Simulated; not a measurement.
# TiS (P-6m2): further runs, part 2 of 2

Earlier steps stand in the parts before.

### 5 Single point, r2SCANh

Input file input:

```
crystal:
  lattice:
    - [3.2671707815, 0.0, 0.0]
    - [-1.6335853908, 2.8294528953, 0.0]
    - [0.0, 0.0, 3.21706211]
  atoms:
    - { symbol: Ti, position: [0.6666666667, 0.3333333333, 0.0] }
    - { symbol: S, position: [0.0, 0.0, 0.5] }
hamiltonian:
  xc: r2scanh
  pseudopotentials: { kind: paw }
kpoints:
  mp_grid: { grid: [5, 5, 4] }
scf:
  occupations: { method: fermi_dirac, width: 0.05 }
output:
  forces: true
  stress: true
  eigenvalues: true
```

Run time: 11 s. Hardware: 1 × NVIDIA H100 80GB HBM3 with 2 threads of AMD EPYC 7R13 (Zen 3), shared host; peak memory 1.6 GiB.

Results (log left out):

| Property | Result |
| --- | --- |
| Free energy | -3412.7937 eV |
| Pressure | -1.7 GPa |
| Band gap on the k mesh | none (metal or under the smearing width) |

Stress tensor (GPa, compression positive):
```
-1.41  0.00  0.00
 0.00 -1.41  0.00
 0.00  0.00 -2.28
```

Levels at points of the mesh, in eV from the Fermi level:
```
            k point  band 5  band 6  band 7  band 8  band 9  band 10  band 11  band 12  band 13
 (0.00, 0.00, 0.00)  -17.60   -3.95   -3.95   -3.53   -2.72     1.71     1.71     2.91     2.91
(0.00, 0.00, -0.50)  -16.06   -9.13   -3.29   -3.29   -0.26    -0.26     1.84     2.21     2.21
```

Caveat: the k mesh is coarse (spacing up to 0.49 Å⁻¹), so the values aren't converged, least of all with exact exchange; the PAW data sets come from PBE, with cores solved anew for the run's functional, which leaves a small shift of forces and pressure; the thresholds are loose for stress.

### 6 Single point, r2SCAN50

Changes to input since step 5:

```diff
@@ -9,3 +9,3 @@
 hamiltonian:
-  xc: r2scanh
+  xc: r2scan50
   pseudopotentials: { kind: paw }
```

Potentials or basis: built-in PAW.

The log of the run:

```text
Warning: output.stress: scf.convergence.dr2_threshold = 1e-7 eV (the SCF's general default) is looser than the 2e-10 eV advised for a printed stress (1e-10 eV for each atom of the cell: 2). What an SCF threshold leaves in a stress goes as its square root, and in the free energy as the threshold itself, and one threshold admits the most on a small cell: of the crystals measured, under no hybrid functional and no lock of the moments, on runs that ended without the residual-converged pass, on stresses that held no estimate of that error, the worst erred by over 100 MPa in a component at 1e-7 eV an atom and by under 5 at 1e-10. Set scf.convergence.dr2_threshold to 2e-10 eV or tighter. The threshold is an SCF's pass mark: one that does not reach it within its budget of iterations ends unconverged, or closes short of it on a stop that the run arms, and scf.convergence.dr2_threshold's page says what that costs each kind of run
Warning: output.stress: scf.exx.energy_threshold = 1e-6 eV is looser than the 2e-8 eV advised for a stress under a hybrid functional (1e-8 eV for each atom of the cell: 2). Every SCF of the exchange loop can meet its threshold on dr2 while the loop round them stops early: no threshold on dr2 bounds what that leaves in the stress. Set scf.exx.energy_threshold to 2e-8 eV or tighter. The threshold is the loop's pass mark: a loop that does not reach it within its budget of cycles ends unconverged, and scf.exx.energy_threshold's page has the law
GPUs: using 1 of 1 available (devices: 1).
Engine: dft, x86_64-unknown-linux-gnu
Pseudopotentials: kind: paw
Pseudopotential: Ti, paw, valence charge 12, recommended cutoff 500 eV (meta_gga), Ti.paw
Pseudopotential: S, paw, valence charge 6, recommended cutoff 500 eV (meta_gga), S.paw
Functional definition: r2SCAN50
  parameter a = 0.5
  parameter k0 = 0.174
  parameter k1 = 0.065
  parameter a1 = 4.9479
  exchange = (1 - a)*r2scan_x(k0 = k0, k1 = k1, a1 = a1) + a*exact_x
  correlation = r2scan_c
device memory: the entry about to start is reckoned to put 0.5 GiB on a device that reports 70.6 GiB free (of which the cap on the GPU budget leaves the run 18.0 GiB)
GPU FFT provider: cuFFT
GPU libraries: cuBLAS 13.8.2, cuFFT 12.4.0, cuSOLVER 12.3.4
Crystal: 2 atoms, lattice volume = 29.740 Å³
Basis set: ecut = 500 eV, 761 PW (Γ), exchange–correlation on 96×96×96 points (64 copies of the dense FFT grid, shifted against one another)
Bands: 13, of which v1, the nominal top of the filled ones, is band 9 counted from 1 (8 counted from 0)
Symmetry: 12 space group operations
Space group: P-6m2 (ITA 187), of the structure as read, at distance tolerance 3.1e-5 Å
k-points: 15 of 100 (time reversal used)
Non-local potential: Ti, projectors of the file, l = 0: 3, l = 1: 2, l = 2: 3, l = 3: 1
Non-local potential: S, projectors of the file, l = 0: 2, l = 1: 2, l = 2: 2
PAW form: soft (Blöchl's): semilocal exchange-correlation on the pseudo side does not see the compensation charge
PAW frozen core: Ti, regenerated for the run's functional, and the local potential with it (the file was generated under x = pbe(κ = 0.804, μ = 0.2195149727645171), c = pbe(β = 0.06672455060314922))
PAW frozen core: S, regenerated for the run's functional, and the local potential with it (the file was generated under x = pbe(κ = 0.804, μ = 0.2195149727645171), c = pbe(β = 0.06672455060314922))
PAW one-centre angular grid: Ti, 590 points (default); XC on 160 Gauss nodes
[... 126 lines left out ...]
SCF 7 converged in 3 iterations: F = -3410.294591 eV  dr2 = 5.09e-9
  Residual-converged pass: ⟨swp⟩=2.9  Hψ=387  notcnv=0  max |occ|·‖R‖ = 2.4e-6 eV (tolerance 2.4e-6 eV)  dr2=5.16e-9  dr2_τ=3.15e-10  dr2_onsite=4.52e-10  max |Δocc| = 7.1e-20
hybrid outer 2: dexx = +3.155e-7 eV, tail = 1.56e-8 eV, Δε = 1.97e-3 eV (about 3.02e-4 eV left of the loop's levels)
hybrid SCF converged: 2 outer / 15 inner (+0 warm-up), last move |dexx| = 3.16e-7 eV, tail = 1.56e-8 eV
Stability not checked: this state was not tested for a lower state beside it, because the functional holds exact exchange (a hybrid, or Hartree-Fock), whose exchange loop this test does not read (fock_operator; see scf.lower_state_search)
Free energy (F): -3410.294591 eV
Frozen-core exchange: fock
Harris-Foulkes:  -3410.294591 eV  (|F-HF|=3.52e-9)
Internal energy: -3410.293205 eV  (E = F + TS)
E sigma→0 (E₀):  -3410.293898 eV
Entropy (-TS):   -0.001386 eV (-0.693 meV/atom)
Fermi energy:    14.018021 eV
--- Per-component energies (eV) ---
  E_band       = -227.430513
  E_kinetic    = 382.312579
  E_local      = -908.617047  (includes V_loc(G=0)·N_el)
  E_nonlocal   = 30.283264
  E_hartree    = 369.282570
  E_xc         = -103.697097
  E_vxc        = -121.453007  (∫ρ·V_xc dr)
  E_exx        = -117.039388  (= α·E_x^exact, valence–valence)
  E_paw        = -1628.169049  (= ΣΔE_a)
  E_vpaw       = -118.438294  (= ΣTr[D̂ρ^β])
  E_aug_tail   = 0.000089  (compensation charges beyond the density's cutoff)
  E_vtau       = 3.993781  (kinetic-family band-sum trace: ∫τ·v_τ [+ j·A + Jᵃ·Aᵃ] dr)
  E_ewald      = -1434.023219
  E_core_change = -0.625906  (= ΣΔE_core)
  E_smearing   = -0.001386  (= −TS)
  E_closure    = -0.000000  (closes the sum)
  Σ components = -3410.294591   (vs F -3410.294591, Δ=0.00e0)
--- Forces (eV/Å), atoms counted from 1 ---
  atom   1  Ti    -0.00000000     0.00000000    -0.00000000
  atom   2  S      0.00000000     0.00000000    -0.00000000
  max |Σ_I F_I| component: 1.85e-17 eV/Å
--- Stress (GPa, compression-positive) ---
       -7.076082       0.000000      -0.000000
        0.000000      -7.076082       0.000000
       -0.000000       0.000000      -6.940729
  P = ⅓ Tr σ = -7.0310 GPa (-70.310 kbar)
--- Band table (eV; the first three rows and the last of 15) ---
  k-point 0: bands = ["-55.1705", "-27.7950", "-27.6581", "-27.6581", "-7.1055", "8.3561", "8.3561", "8.8194", "9.5946", "17.3840", "17.3840", "18.2383", "18.2383"]
  k-point 1: bands = ["-55.1607", "-27.9096", "-27.6486", "-27.6486", "-6.3379", "4.6932", "8.8045", "8.8045", "13.1820", "15.3113", "15.3113", "18.7687", "18.7687"]
  k-point 2: bands = ["-55.1533", "-28.0331", "-27.6388", "-27.6388", "-5.3216", "2.2133", "9.3182", "9.3182", "14.0180", "14.0180", "16.6350", "17.6412", "17.6412"]
  k-point 14: bands = ["-55.1207", "-27.9623", "-27.8738", "-27.7530", "-4.2310", "4.4636", "4.5202", "6.4885", "11.7574", "17.5978", "18.4149", "18.6430", "20.1230"]
```

Wall time 28 s (1 × NVIDIA H100 80GB HBM3 with 2 threads of AMD EPYC 7R13 (Zen 3), shared host); peak memory 1.7 GiB.

What came out:

```
Free energy            : -3410.2946 eV
Pressure               : -7.0 GPa
Band gap on the k mesh : none (metal or under the smearing width)
```

Stress tensor (GPa, compression positive):
```
-7.08  0.00  0.00
 0.00 -7.08  0.00
 0.00  0.00 -6.94
```

Levels at points of the mesh, in eV from the Fermi level:
| k point | band 7 | band 8 | band 9 | band 10 | band 11 | band 12 |
| --- | --- | --- | --- | --- | --- | --- |
| (0.00, 0.00, 0.00) | -5.66 | -5.20 | -4.42 | 3.37 | 3.37 | 4.22 |
| (0.00, 0.00, -0.50) | -4.70 | -4.70 | 0.00 | 0.00 | 2.62 | 3.62 |

Caveat: the k mesh is coarse (spacing up to 0.49 Å⁻¹), so the values aren't converged, least of all with exact exchange; the PAW data sets come from PBE, with cores solved anew for the run's functional, which leaves a small shift of forces and pressure; the thresholds are loose for stress.

### 7 Summary

```tsv
task	level	cell	cutoff (eV)	gap on the mesh (eV)	pressure (GPa)	relaxed volume (Å³/atom)
relaxation of cell and atoms	HSE03	relaxed	420	none	0.0	14.54
relaxation of cell and atoms	HSEsol	relaxed	420	none	0.0	14.15
single point	r2SCAN0	as given	500	none	-3.9	-
single point	r2SCANh	as given	500	none	-1.7	-
single point	r2SCAN50	as given	500	none	-7.0	-
```

Alike in all rows: potentials or basis built-in PAW; no spin polarisation; k mesh 5 × 5 × 4; smearing fermi-dirac 0.05 eV; the mesh is coarse, so values aren't converged.

Caveats: all runs use coarse meshes; the PAW data sets come from PBE, with cores solved anew for the run's functional, which leaves a small shift of forces and pressure; the thresholds are loose for stress (some runs); the plane-wave basis is chosen anew once the cell has moved, so the energies of steps on either side of that aren't comparable (some runs).

Absolute energies hang on the potentials; compare differences alone.
